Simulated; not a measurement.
# AlAs: a relaxation

The task is a relaxation on AlAs. The structure is shown as the input types it.

Computed with an electronic-structure code (Kohn-Sham DFT, with the functional, basis and potentials that each input names (as first typed), unless a step's input says otherwise).

### Step 1. The structure to begin with

It takes space group F-43m (No. 216, cubic). The conventional cell has a = 5.661 Å, b = 5.661 Å, c = 5.661 Å, α = 90.00°, β = 90.00°, γ = 90.00°. Around Al (site symmetry -43m) lie 4 As at 2.45 Å. As (site symmetry -43m) has 4 Al at 2.45 Å as nearest neighbours.

As a file:

```cif
data_structure
_symmetry_space_group_name_H-M 'P 1'
_symmetry_Int_Tables_number 1
_cell_length_a 4.0028
_cell_length_b 4.0028
_cell_length_c 4.0028
_cell_angle_alpha 60.000
_cell_angle_beta 60.000
_cell_angle_gamma 60.000
_cell_volume 45.35
loop_
_atom_site_label
_atom_site_type_symbol
_atom_site_fract_x
_atom_site_fract_y
_atom_site_fract_z
_atom_site_occupancy
Al1 Al 0.00000 0.00000 0.00000 1
As1 As 0.75000 0.75000 0.75000 1
```

### Step 2. Running it

File input.yaml:

```yaml
crystal:
  lattice:
    - [0.0, 2.8304, 2.8304]
    - [2.8304, 0.0, 2.8304]
    - [2.8304, 2.8304, 0.0]
  atoms:
    - { symbol: Al, position: [0.0, 0.0, 0.0] }
    - { symbol: As, position: [0.75, 0.75, 0.75] }
kpoints:
  mp_grid: { grid: [8, 8, 8] }
scf:
  occupations: { method: fixed }
  max_iter: 75
hamiltonian:
  xc: pbesol
  pseudopotentials: { kind: paw }
  hubbard: { sites: [{ species: Al, l: p, u_eff: 40.0 }] }
relax:
  f_tol: 0.002
  max_steps: 80
  cell: {}
output:
  forces: true
  stress: true
```

The run is started by

```bash
> dft run input.yaml --threads 1 --pin off --max-ram 2560MiB --backend cpu --events-out ev --progress --plain --runs-dir out
```

Log:

```text
Al: projections on atomic orbitals take those of the free atom [Ne] 3s2 3p1, of charge +0.00 (hamiltonian.pseudopotentials.projection_atoms); the dataset's partial waves leave at most 3.3e-8 of an orbital's norm unspanned inside its sphere
As: projections on atomic orbitals take those of the free atom [Ar] 3d10 4s2 4p3, of charge +0.00 (hamiltonian.pseudopotentials.projection_atoms); the dataset's partial waves leave at most 1.7e-6 of an orbital's norm unspanned inside its sphere
Engine: dft
Pseudopotentials: kind: paw
Pseudopotential: Al, paw, valence charge 3, recommended cutoff 420 eV (normal), Al.paw
Pseudopotential: As, paw, valence charge 15, recommended cutoff 420 eV (normal), As.paw
Functional definition: PBEsol
  exchange = pbesol_x
  correlation = pbesol_c
Crystal: 2 atoms, lattice volume = 45.350 Å³
Basis set: ecut = 420 eV, 893 PW (Γ), exchange–correlation on 54×54×54 points (8 copies of the dense FFT grid, shifted against one another)
Bands: 13, of which v1, the nominal top of the filled ones, is band 9 counted from 1 (8 counted from 0)
Symmetry: 24 space group operations
Space group: F-43m (ITA 216), of the structure as read, at distance tolerance 3.6e-5 Å
k-points: 29 of 512 (time reversal used)
Non-local potential: Al, projectors of the file, l = 0: 2, l = 1: 2, l = 2: 1
Non-local potential: As, projectors of the file, l = 0: 2, l = 1: 2, l = 2: 3, l = 3: 1
PAW form: soft (Blöchl's): semilocal exchange-correlation on the pseudo side does not see the compensation charge
PAW frozen core: Al, regenerated for the run's functional, and the local potential with it (the file was generated under x = pbe(κ = 0.804, μ = 0.2195149727645171), c = pbe(β = 0.06672455060314922))
PAW frozen core: As, regenerated for the run's functional, and the local potential with it (the file was generated under x = pbe(κ = 0.804, μ = 0.2195149727645171), c = pbe(β = 0.06672455060314922))
PAW one-centre angular grid: Al, 110 points (default); XC on 64 Gauss nodes
PAW one-centre angular grid: As, 590 points (default); XC on 64 Gauss nodes
Initial density: superposition of atomic densities (chi_scale 0.1, normalization cell, long waves kept (reshape's long-wave potential 0.00 eV rms))
Initial wavefunctions: pseudopotential atomic-orbital guess
Functional: x = pbesol(κ = 0.804, μ = 0.12345679012345678), c = pbesol(β = 0.046)
SCF iter   1: F=—  HF=-5324.531433 eV  |F-HF|=—  |Δ(HF+E_count)|=         —  Δρ=7.17e-2  dr2=4.30e0  ethr=3.10e-3  ⟨swp⟩=4.4  Hψ=1960  notcnv=0  defer=51
preconditioner: auto → none  [insulator: Δε(μ)=1.819 eV  Ē_g=11.702 eV  n_scr=14 (ndim 8)  ℏωp=15.6 eV  f_vac=0.000  ε∞_Penn≈2.8]
SCF iter   2: F=—  HF=-5323.860740 eV  |F-HF|=—  |Δ(HF+E_count)|=   6.71e-1  Δρ=1.96e-2  dr2=1.90e-1  ethr=3.10e-3  ⟨swp⟩=3.6  Hψ=1153  notcnv=0  defer=55
SCF iter   3: F=—  HF=-5324.194901 eV  |F-HF|=—  |Δ(HF+E_count)|=   3.34e-1  Δρ=4.54e-3  dr2=1.56e-2  ethr=1.06e-3  ⟨swp⟩=2.7  Hψ=806  notcnv=0  defer=55
SCF iter   4: F=—  HF=-5324.264882 eV  |F-HF|=—  |Δ(HF+E_count)|=   7.00e-2  Δρ=8.90e-4  dr2=4.41e-4  ethr=8.69e-5  ⟨swp⟩=3.2  Hψ=868  notcnv=0  defer=56
SCF iter   5: F=—  HF=-5324.270445 eV  |F-HF|=—  |Δ(HF+E_count)|=   5.56e-3  Δρ=4.26e-4  dr2=5.62e-5  ethr=2.45e-6  ⟨swp⟩=3.6  Hψ=894  notcnv=0  defer=57
SCF iter   6: F=—  HF=-5324.270470 eV  |F-HF|=—  |Δ(HF+E_count)|=   2.44e-5  Δρ=4.22e-5  dr2=1.62e-6  ethr=3.12e-7  ⟨swp⟩=3.0  Hψ=602  notcnv=0  defer=51
SCF iter   7: F=-5324.270470 eV  HF=-5324.270470 eV  |F-HF|=6.62e-9  |Δ(HF+E_count)|=   1.94e-7  Δρ=4.45e-6  dr2=1.03e-8  ethr=5.56e-10  ⟨swp⟩=6.8  Hψ=1578  notcnv=0
SCF 1 converged in 7 iterations: F = -5324.270470 eV  dr2 = 1.03e-8
relax step   1: F+E_penalty+E_count = -5324.27046961 eV  Δ(F+E_penalty+E_count) = +0.000e0 eV  max|allowed force component| = 1.619e-16 eV/Å  Δτ_max = 0.0000 Å  P = +30.775 GPa  Ω = 45.350 Å³  (7 SCF iters, dr2 threshold 1.00e-7 eV, accepted)
[... from here on, the SCF cycles and remarks between the steps are left out ...]
relax step   2: F+E_penalty+E_count = -5325.35588728 eV  Δ(F+E_penalty+E_count) = -1.085e0 eV  max|allowed force component| = 4.395e-17 eV/Å  Δτ_max = 0.0000 Å  P = +20.344 GPa  Ω = 52.311 Å³  energy of the carried Pulay correction = -5.005e-4 eV  (6 SCF iters, dr2 threshold 2.00e-7 eV, accepted)
relax step   3: F+E_penalty+E_count = -5326.15493541 eV  Δ(F+E_penalty+E_count) = -7.990e-1 eV  max|allowed force component| = 3.816e-17 eV/Å  Δτ_max = 0.0000 Å  P = +13.768 GPa  Ω = 59.950 Å³  energy of the carried Pulay correction = -9.744e-4 eV  (6 SCF iters, dr2 threshold 2.00e-7 eV, accepted)
relax step   4: F+E_penalty+E_count = -5326.75933383 eV  Δ(F+E_penalty+E_count) = -6.044e-1 eV  max|allowed force component| = 4.279e-17 eV/Å  Δτ_max = 0.0000 Å  P = +9.135 GPa  Ω = 68.522 Å³  energy of the carried Pulay correction = -1.432e-3 eV  (6 SCF iters, dr2 threshold 2.00e-7 eV, accepted)
relax step   5: F+E_penalty+E_count = -5327.16793522 eV  Δ(F+E_penalty+E_count) = -4.086e-1 eV  max|allowed force component| = 1.619e-17 eV/Å  Δτ_max = 0.0000 Å  P = +5.330 GPa  Ω = 77.632 Å³  energy of the carried Pulay correction = -1.851e-3 eV  (6 SCF iters, dr2 threshold 2.00e-7 eV, accepted)
relax step   6: F+E_penalty+E_count = -5327.37297295 eV  Δ(F+E_penalty+E_count) = -2.050e-1 eV  max|allowed force component| = 3.094e-17 eV/Å  Δτ_max = 0.0000 Å  P = +1.272 GPa  Ω = 87.515 Å³  energy of the carried Pulay correction = -2.243e-3 eV  (6 SCF iters, dr2 threshold 2.00e-7 eV, accepted)
relax step   7: F+E_penalty+E_count = -5327.38372032 eV  Δ(F+E_penalty+E_count) = -1.075e-2 eV  max|allowed force component| = 1.872e-17 eV/Å  Δτ_max = 0.0000 Å  P = -0.323 GPa  Ω = 91.147 Å³  energy of the carried Pulay correction = -2.374e-3 eV  (5 SCF iters, dr2 threshold 2.00e-7 eV, accepted)
relax step  21: F+E_penalty+E_count = -5328.97328307 eV  Δ(F+E_penalty+E_count) = -3.184e-2 eV  max|allowed force component| = 3.831e-18 eV/Å  Δτ_max = 0.0000 Å  P = +0.157 GPa  Ω = 227.635 Å³  energy of the carried Pulay correction = -2.322e-3 eV  (6 SCF iters, dr2 threshold 2.00e-7 eV, accepted)
relax step  22: F+E_penalty+E_count = -5328.97885445 eV  Δ(F+E_penalty+E_count) = -5.571e-3 eV  max|allowed force component| = 5.999e-18 eV/Å  Δτ_max = 0.0000 Å  P = -0.009 GPa  Ω = 240.265 Å³  energy of the carried Pulay correction = -2.667e-3 eV  (6 SCF iters, dr2 threshold 6.16e-8 eV, accepted)
relax step  23: F+E_penalty+E_count = -5328.99961481 eV  Δ(F+E_penalty+E_count) = -2.076e-2 eV  max|allowed force component| = 4.626e-18 eV/Å  Δτ_max = 0.0000 Å  P = +0.146 GPa  Ω = 240.265 Å³  stress off target by 1.46e-1 GPa  SCF on the basis re-selected at this cell (its energy is not comparable with the rows above)  (7 SCF iters)
relax step  24: F+E_penalty+E_count = -5329.00606983 eV  Δ(F+E_penalty+E_count) = -6.455e-3 eV  max|allowed force component| = 8.023e-18 eV/Å  Δτ_max = 0.0000 Å  P = +0.087 GPa  Ω = 249.317 Å³  energy of the carried Pulay correction = -1.411e-4 eV  (6 SCF iters, dr2 threshold 5.35e-8 eV, accepted)
relax step  25: F+E_penalty+E_count = -5329.00958137 eV  Δ(F+E_penalty+E_count) = -3.512e-3 eV  max|allowed force component| = 8.312e-18 eV/Å  Δτ_max = 0.0000 Å  P = +0.002 GPa  Ω = 263.766 Å³  energy of the carried Pulay correction = -4.891e-4 eV  (6 SCF iters, dr2 threshold 1.88e-8 eV, accepted)
relax step  26: F+E_penalty+E_count = -5329.00997457 eV  Δ(F+E_penalty+E_count) = -3.932e-4 eV  max|allowed force component| = 9.035e-18 eV/Å  Δτ_max = 0.0000 Å  P = +0.000 GPa  Ω = 263.766 Å³  stress off target by 4.56e-4 GPa  SCF on the basis re-selected at this cell (its energy is not comparable with the rows above)  (7 SCF iters)
basis re-selected at this cell: Δ(F+E_penalty+E_count) = -3.932e-4 eV, ΔP = -0.001 GPa vs the last step (what re-selecting the basis moved, of the pressure what is left beyond the Pulay correction that the steps carried, after the strain that the cell walked since its last selection, with what the two solves' SCF thresholds leave and, on support functions, any second-order correction that the steps lacked; it is no measure of the basis error at this ecutwfc). The dense FFT grid was sized anew with the basis: this SCF ran on 50×50×50 points, the steps before it on 48×48×48, so part of this shift can come from that change (see relax.cell in the input reference). This SCF's stress stands 4.56e-4 GPa from its target on what of the cell is left free (relax.cell.stress_tol is 5.00e-2 GPa) and its largest allowed force component is 9.04e-18 eV/Å (relax.f_tol is 2.00e-3 eV/Å): within both
SCF converged after 7 iterations
Free energy (F): -5329.009975 eV
Harris-Foulkes:  -5329.009975 eV  (|F-HF|=8.09e-11)
Internal energy: -5329.009975 eV  (E = F + TS)
E sigma→0 (E₀):  -5329.009975 eV
Fermi energy:    -1.027777 eV
--- Per-component energies (eV) ---
  E_band       = -392.909493
  E_kinetic    = 115.629005
  E_local      = -3262.590291  (includes V_loc(G=0)·N_el)
  E_nonlocal   = -656.800957
  E_hartree    = 1638.884387
  E_xc         = -109.391599
  E_vxc        = -96.609339  (∫ρ·V_xc dr)
  E_hubbard    = 0.108980  (on-site DFT+U / exact-exchange correction)
  E_vhub       = 0.108881  (the Hubbard potential's part of the band-sum identity)
  E_paw        = -2246.030956  (= ΣΔE_a)
  E_vpaw       = 229.584332  (= ΣTr[D̂ρ^β])
  E_aug_tail   = 0.000006  (compensation charges beyond the density's cutoff)
  E_ewald      = -809.804118
  E_core_change = 0.985568  (= ΣΔE_core)
  E_smearing   = -0.000000  (= −TS)
  E_closure    = 0.000000  (closes the sum)
  Σ components = -5329.009975   (vs F -5329.009975, Δ=0.00e0)
--- Forces (eV/Å), atoms counted from 1 ---
  atom   1  Al    -0.00000000     0.00000000     0.00000000
  atom   2  As     0.00000000    -0.00000000    -0.00000000
  max |Σ_I F_I| component: 1.20e-17 eV/Å
--- Stress (GPa, compression-positive) ---
        0.000456       0.000000       0.000000
       -0.000000       0.000456      -0.000000
        0.000000      -0.000000       0.000456
  P = ⅓ Tr σ = 0.0005 GPa (0.005 kbar)
--- Band table (eV; the first three rows and the last of 29) ---
  k-point 0: bands = ["-35.4208", "-35.4208", "-35.4208", "-35.4206", "-35.4206", "-9.8702", "-7.2932", "-1.1801", "-1.1801", "-1.1801", "1.2999", "3.6004", "3.6004"]
  k-point 1: bands = ["-35.4209", "-35.4208", "-35.4208", "-35.4206", "-35.4206", "-9.8493", "-7.2977", "-1.1814", "-1.1712", "-1.1712", "1.4477", "3.4686", "3.4686"]
  k-point 2: bands = ["-35.4209", "-35.4209", "-35.4209", "-35.4206", "-35.4206", "-9.8076", "-7.3088", "-1.1600", "-1.1507", "-1.1507", "1.7993", "3.3585", "3.3585"]
  k-point 28: bands = ["-35.4210", "-35.4209", "-35.4209", "-35.4206", "-35.4205", "-9.7306", "-7.3364", "-1.1317", "-1.0918", "-1.0319", "2.4849", "2.5309", "3.7010"]
Occupation matrices written to <dir>
--- Relaxed structure (22 steps of the walk, 22 accepted, 4 SCFs on fresh bases) ---
  F+E_penalty+E_count = -5329.00997457 eV   max|allowed force component| = 9.035e-18 eV/Å   (the final SCF, on the basis selected at the relaxed cell)
  cell:  # Å, volume = 263.7657 Å³
    - [6.013777123559022e-33, 5.090136602797833, 5.090136602797833]
    - [5.090136602797833, -4.037464974096683e-33, 5.090136602797833]
    - [5.090136602797833, 5.090136602797833, 9.363364344219492e-33]
  atoms:
    - { symbol: Al, position: [-1.2269263817740371e-33, 1.5274560096609184e-33, 9.426990686074376e-35] }
    - { symbol: As, position: [0.7499999999999998, 0.7499999999999998, 0.7499999999999998] }
```

Run time: 1.8 min. Hardware: 1 thread of Intel Xeon 6975P-C (Granite Rapids), shared host; peak memory 0.52 GiB.

### Step 3. A second look at the input

The run converged and reported no error, with warnings (band overlap at count, forces off the residual converged image, metallic iterate). Its log warns: «a fill by count may have filled part of one level: at k-index 20 the highest filled band, -0.849710 eV, and the lowest empty band, -0.849710 eV ...»

The suspect setting: hamiltonian.hubbard.sites is [{species: Al, l: p, u_eff: 40.0}]. The Hubbard parameter is far from any physical value.

The test: delete hamiltonian.hubbard.sites.

### Step 4. A check with that setting changed

Level of this run: DFT, PBEsol, PAW with the program's default frozen-core files, scalar-relativistic; relaxation of cell and atoms.

Other changes include kpoints.mp_grid, scf.occupations, scf.max_iter.

input.yaml, as its differences from that of step 2:

```diff
@@ -9,6 +9,5 @@
 kpoints:
-  mp_grid: { grid: [8, 8, 8] }
+  mp_grid: { grid: [14, 14, 14] }
 scf:
-  occupations: { method: fixed }
-  max_iter: 75
+  occupations: { method: fermi_dirac, width: 0.1 }
 hamiltonian:
@@ -16,3 +15,2 @@
   pseudopotentials: { kind: paw }
-  hubbard: { sites: [{ species: Al, l: p, u_eff: 40.0 }] }
 relax:
```

The run is started by

```bash
> dft run input.yaml --threads 1 --pin off --max-ram 2560MiB --backend cpu --events-out ev --progress --plain --runs-dir out
```

From the output:

```text
[...]
Basis set: ecut = 420 eV, 893 PW (Γ), exchange–correlation on 54×54×54 points (8 copies of the dense FFT grid, shifted against one another)
[...]
k-points: 104 of 2744 (time reversal used)
[...]
SCF iter   1: F=—  HF=-5338.445162 eV  |F-HF|=—  |Δ(HF+E_count)|=         —  Δρ=2.77e-3  dr2=6.13e-3  ethr=1.77e-3  ⟨swp⟩=5.1  Hψ=7932  notcnv=0
preconditioner: auto → none  [insulator: Δε(μ)=1.292 eV  Ē_g=9.855 eV  σ=0.100 eV  W_gap=1.00  n_scr=14 (ndim 8)  ℏωp=15.6 eV  f_vac=0.006  D(μ)=0.00/eV (n_scr^D=0)  ε∞_Penn≈3.5]
SCF iter   2: F=—  HF=-5338.443354 eV  |F-HF|=—  |Δ(HF+E_count)|=   1.81e-3  Δρ=1.12e-3  dr2=5.67e-4  ethr=3.41e-5  ⟨swp⟩=2.4  Hψ=2604  notcnv=0
[...]
relax step   1: F+E_penalty+E_count = -5338.44333414 eV  Δ(F+E_penalty+E_count) = +0.000e0 eV  max|allowed force component| = 9.888e-17 eV/Å  Δτ_max = 0.0000 Å  P = +0.541 GPa  Ω = 45.350 Å³  (6 SCF iters, dr2 threshold 1.00e-7 eV, accepted)
[...]
relax step   2: F+E_penalty+E_count = -5338.44383655 eV  Δ(F+E_penalty+E_count) = -5.024e-4 eV  max|allowed force component| = 4.272e-17 eV/Å  Δτ_max = 0.0000 Å  P = +0.067 GPa  Ω = 45.642 Å³  energy of the carried Pulay correction = -4.985e-5 eV  (4 SCF iters
[...]
relax step   3: F+E_penalty+E_count = -5338.44383840 eV  Δ(F+E_penalty+E_count) = -1.853e-6 eV  max|allowed force component| = 3.730e-17 eV/Å  Δτ_max = 0.0000 Å  P = +0.001 GPa  Ω = 45.684 Å³  energy of the carried Pulay correction = -5.698e-5 eV  (4 SCF iters
[...]
SCF iter   3: F=—  HF=-5338.443897 eV  |F-HF|=—  |Δ(HF+E_count)|=   1.59e-9  Δρ=7.12e-7  dr2=5.97e-11  ethr=4.90e-12  ⟨swp⟩=2.2  Hψ=1645  notcnv=0
SCF iter   4: F=-5338.443897 eV  HF=-5338.443897 eV  |F-HF|=0.00e0  |Δ(HF+E_count)|=  1.80e-10  Δρ=7.68e-8  dr2=2.30e-12  ethr=1.00e-12  ⟨swp⟩=5.0  Hψ=4997  notcnv=0
[...]
relax step   4: F+E_penalty+E_count = -5338.44389666 eV  Δ(F+E_penalty+E_count) = -5.825e-5 eV  max|allowed force component| = 3.267e-17 eV/Å  Δτ_max = 0.0000 Å  P = +0.003 GPa  Ω = 45.684 Å³  stress off target by 2.83e-3 GPa  SCF on the basis re-selected at t
[...]
SCF converged after 4 iterations
Free energy (F): -5338.443897 eV
[...]
E sigma→0 (E₀):  -5338.443881 eV
[...]
Fermi energy:    6.930974 eV
[...]
  P = ⅓ Tr σ = 0.0028 GPa (0.028 kbar)
--- Relaxed structure (3 steps of the walk, 3 accepted, 1 SCFs on fresh bases) ---
[...]
```

Run time: 12 s. Hardware: 1 thread of Intel Xeon 6975P-C (Granite Rapids), shared host; peak memory 0.41 GiB.

| run | ending | energy change | pressure (GPa) | gap (eV) | force (eV/Å) | cycles | time |
| --- | --- | --- | --- | --- | --- | --- | --- |
| first try | converged | +4.72 eV/atom (σ→0) (U changed: no physical gain or loss) | 0.0 | 0.00 | 0.00 | 158 | 1.8 min |
| second try | converged | 0 | 0.0 | 1.34 | 0.00 | 18 | 12 s |

### Step 5. What came out

```
                           quantity          value
                          first try      converged
                 fault in the input   unphysical U
                         second try      converged
energy (zero set by the potentials)  -5338.4439 eV
                           pressure       0.00 GPa
                    gap on the mesh        1.34 eV
                      largest force     0.000 eV/Å
```

Both runs converge, but their results differ; on mending, a gap of 1.34 eV opens on the mesh, the final volume goes from 263.77 to 45.68 Å³. Only the second answers the question as it was meant.
